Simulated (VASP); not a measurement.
# SiRu (Pm-3m) in VASP: a series of runs, part 2 of 2

VASP 6.6.1.

### Step 4. Single point, PBE

INCAR

```
PREC     = Accurate       # precision mode
ENCUT    = 400            # plane-wave cutoff, eV
EDIFF    = 1E-7           # SCF threshold, eV
ISMEAR   = 1              # smearing method
SIGMA    = 0.02           # smearing width, eV
LREAL    = False          # projectors in reciprocal space
LASPH    = True           # aspherical terms in the spheres
NELM     = 100            # most SCF steps
ALGO     = Normal         # electronic algorithm
ISIF     = 2              # what is computed and relaxed
LWAVE    = False          # write WAVECAR
LCHARG   = False          # write CHGCAR
GGA      = PE             # functional
NBANDS   = 16             # bands
ADDGRID  = False
```

KPOINTS

```
regular mesh
0
Gamma
  12 12 12
```

POSCAR

```
SiRu
1.0
    2.9161240700      0.0000000000      0.0000000000
    0.0000000000      2.9161240700      0.0000000000
    0.0000000000      0.0000000000      2.9161240700
Ru Si
1 1
Direct
    0.0000000000      0.0000000000      0.0000000000
    0.5000000000      0.5000000000      0.5000000000
```

Potentials or basis: VASP PAW PBE potentials, release 64 (Ru_pv, Si).

Launch:

```bash
$ cat potpaw_PBE.64/Ru_pv/POTCAR potpaw_PBE.64/Si/POTCAR > POTCAR
$ mpirun -np 1 vasp_std > vasp.out
```

OUTCAR:

```text
PREC = Accurate
   ENCUT = 400
   EDIFF = 1E-7
   ISMEAR = 1
   LREAL = False
   LASPH = True
   NELM = 100
   ISIF = 2
   GGA = PE

 Found     84 irreducible k-points:

 Following reciprocal coordinates:
            Coordinates               Weight
  0.000000  0.000000  0.000000      1.000000
  0.083333  0.000000  0.000000      6.000000
  0.166667  0.000000  0.000000      6.000000
  0.250000  0.000000  0.000000      6.000000
  0.333333  0.000000  0.000000      6.000000
[... 193 lines left out ...]

  FORCE on cell =-STRESS in cart. coord.  units (eV):
  Direction    XX          YY          ZZ          XY          YZ          ZX
  --------------------------------------------------------------------------------------
  -------------------------------------------------------------------------------------
  Total        0.7655496      0.7655496      0.7655496      0.0000000      0.0000000      0.0000000
  in kB       49.4613433     49.4613433     49.4613433      0.0000000      0.0000000      0.0000000
  external PRESSURE =      49.4613433 kB  Pullay stress =       0.0000000 kB

 VOLUME and BASIS-vectors are now :
 -----------------------------------------------------------------------------
  energy-cutoff  :      400.00
  volume of cell :       24.80
      direct lattice vectors                 reciprocal lattice vectors
     2.916124070  0.000000000  0.000000000     0.342920938  0.000000000  0.000000000
     0.000000000  2.916124070  0.000000000     0.000000000  0.342920938  0.000000000
     0.000000000  0.000000000  2.916124070     0.000000000  0.000000000  0.342920938

 POSITION                                       TOTAL-FORCE (eV/Angst)
 -----------------------------------------------------------------------------------
      0.00000      0.00000      0.00000         0.000000      0.000000      0.000000
      1.45806      1.45806      1.45806         0.000000      0.000000      0.000000
 -----------------------------------------------------------------------------------
    total drift:                               -0.000000      0.000000      0.000000

  FREE ENERGIE OF THE ION-ELECTRON SYSTEM (eV)
  ---------------------------------------------------
  free  energy   TOTEN  =       -15.8935381152 eV

  energy  without entropy=      -15.8934847683  energy(sigma->0) =      -15.89352033
```

OSZICAR:

```text
N       E                     dE             d eps       ncg     rms          rms(c)
DAV:   1     0.103282795405E+03    0.10328E+03   -0.87234E+03  2752   0.909E+02
DAV:   2    -0.149436522985E+02   -0.11823E+03   -0.11431E+03  3248   0.276E+02
DAV:   3    -0.165992713557E+02   -0.16556E+01   -0.16525E+01  3152   0.342E+01
DAV:   4    -0.166072462556E+02   -0.79749E-02   -0.79709E-02  3624   0.259E+00
DAV:   5    -0.166073415320E+02   -0.95276E-04   -0.95272E-04  3184   0.226E-01    0.169E+01
DAV:   6    -0.160190956637E+02    0.58825E+00   -0.28899E+00  2992   0.178E+01    0.414E+00
DAV:   7    -0.159118061304E+02    0.10729E+00   -0.31402E-01  2848   0.596E+00    0.387E+00
DAV:   8    -0.158935568627E+02    0.18249E-01   -0.43527E-02  3000   0.169E+00    0.355E-01
DAV:   9    -0.158935446947E+02    0.12168E-04   -0.44298E-04  3448   0.168E-01    0.266E-01
DAV:  10    -0.158935489182E+02   -0.42235E-05   -0.16657E-04  2824   0.139E-01    0.368E-02
DAV:  11    -0.158935390109E+02    0.99073E-05   -0.12639E-05  3120   0.384E-02    0.847E-03
DAV:  12    -0.158935383797E+02    0.63116E-06   -0.15874E-07  2912   0.355E-03    0.235E-03
DAV:  13    -0.158935381313E+02    0.24838E-06   -0.24139E-08  1800   0.132E-03    0.484E-04
DAV:  14    -0.158935381152E+02    0.16113E-07   -0.37624E-09  1640   0.607E-04
   1 F= -.15893538E+02 E0= -.15893520E+02  d E =-.533469E-04
```

These settings aren't checked as converged: the numbers below hold their error.

What came out:

```yaml
Free_energy: -15.8935 eV
Pressure: 4.9 GPa
Band_gap_on_the_k_mesh: none (metal or under the smearing width)
```

### Step 5. Single point, PBE

Changes to INCAR since step 4:

```diff
@@ -1,2 +1,2 @@
-PREC     = Accurate       # precision mode
+PREC     = Low            # precision mode
 ENCUT    = 400            # plane-wave cutoff, eV
@@ -4,3 +4,3 @@
 ISMEAR   = 1              # smearing method
-SIGMA    = 0.02           # smearing width, eV
+SIGMA    = 0.15           # smearing width, eV
 LREAL    = False          # projectors in reciprocal space
```

KPOINTS is that of step 4.

POSCAR is that of step 4.

Potentials or basis: VASP PAW PBE potentials, release 64 (Ru_pv, Si).

Launch:

```bash
$ cat potpaw_PBE.64/Ru_pv/POTCAR potpaw_PBE.64/Si/POTCAR > POTCAR
$ mpirun -np 1 vasp_std > vasp.out
```

OUTCAR:

```text
PREC = Low
   ENCUT = 400
   EDIFF = 1E-7
   ISMEAR = 1
   LREAL = False
   LASPH = True
   NELM = 100
   ISIF = 2
   GGA = PE

 Found     84 irreducible k-points:

 Following reciprocal coordinates:
            Coordinates               Weight
  0.000000  0.000000  0.000000      1.000000
  0.083333  0.000000  0.000000      6.000000
  0.166667  0.000000  0.000000      6.000000
  0.250000  0.000000  0.000000      6.000000
  0.333333  0.000000  0.000000      6.000000
[... 190 lines left out ...]

------------------------ aborting loop because EDIFF is reached ----------------------------------------

  FORCE on cell =-STRESS in cart. coord.  units (eV):
  Direction    XX          YY          ZZ          XY          YZ          ZX
  --------------------------------------------------------------------------------------
  -------------------------------------------------------------------------------------
  Total        0.7545976      0.7545976      0.7545976     -0.0000000     -0.0000000     -0.0000000
  in kB       48.7537482     48.7537482     48.7537482     -0.0000000     -0.0000000     -0.0000000
  external PRESSURE =      48.7537482 kB  Pullay stress =       0.0000000 kB

 VOLUME and BASIS-vectors are now :
 -----------------------------------------------------------------------------
  energy-cutoff  :      400.00
  volume of cell :       24.80
      direct lattice vectors                 reciprocal lattice vectors
     2.916124070  0.000000000  0.000000000     0.342920938  0.000000000  0.000000000
     0.000000000  2.916124070  0.000000000     0.000000000  0.342920938  0.000000000
     0.000000000  0.000000000  2.916124070     0.000000000  0.000000000  0.342920938

 POSITION                                       TOTAL-FORCE (eV/Angst)
 -----------------------------------------------------------------------------------
      0.00000      0.00000      0.00000         0.000000      0.000000      0.000000
      1.45806      1.45806      1.45806         0.000000      0.000000      0.000000
 -----------------------------------------------------------------------------------
    total drift:                                0.000000     -0.000000     -0.000000

  FREE ENERGIE OF THE ION-ELECTRON SYSTEM (eV)
  ---------------------------------------------------
  free  energy   TOTEN  =       -15.8961140973 eV

  energy  without entropy=      -15.8955213359  energy(sigma->0) =      -15.89591651
```

stdout:

```text
POSCAR found type information on POSCAR RuSi
 POSCAR found :  2 types and       2 ions
 scaLAPACK will be used
 LDA part: xc-table for (Slater+PW92), standard interpolation
 POSCAR, INCAR and KPOINTS ok, starting setup
 FFT: planning ... GRIDC
 FFT: planning ... GRID_SOFT
 FFT: planning ... GRID
 WAVECAR not read
 entering main loop
 the old and the new charge density differ
 old charge density:    18.00000 new   18.00025
    0.169E+01
```

The run converged, but some of its settings lie outside the range that counts as converged, so its numbers aren't taken as properties of the crystal.

Results:

- Free energy: -15.8961 eV
- Pressure: 4.9 GPa
- Band gap on the k mesh: none (metal or under the smearing width)

### Step 6. Single point, PBE

Changes to INCAR since step 5:

```diff
@@ -1,2 +1,2 @@
-PREC     = Low            # precision mode
+PREC     = Normal         # precision mode
 ENCUT    = 400            # plane-wave cutoff, eV
```

KPOINTS is that of step 5.

POSCAR is that of step 5.

Potentials or basis: VASP PAW PBE potentials, release 64 (Ru_pv, Si).

Launch:

```bash
$ cat potpaw_PBE.64/Ru_pv/POTCAR potpaw_PBE.64/Si/POTCAR > POTCAR
$ mpirun -np 1 vasp_std > vasp.out
```

Hardware: 1 thread of Intel Xeon 6975P-C (Granite Rapids), shared host.

The run converged, but some of its settings lie outside the range that counts as converged, so its numbers aren't taken as properties of the crystal.

Results:

* Free energy: -15.8938 eV
* Pressure: 5.0 GPa
* Band gap on the k mesh: none (metal or under the smearing width)
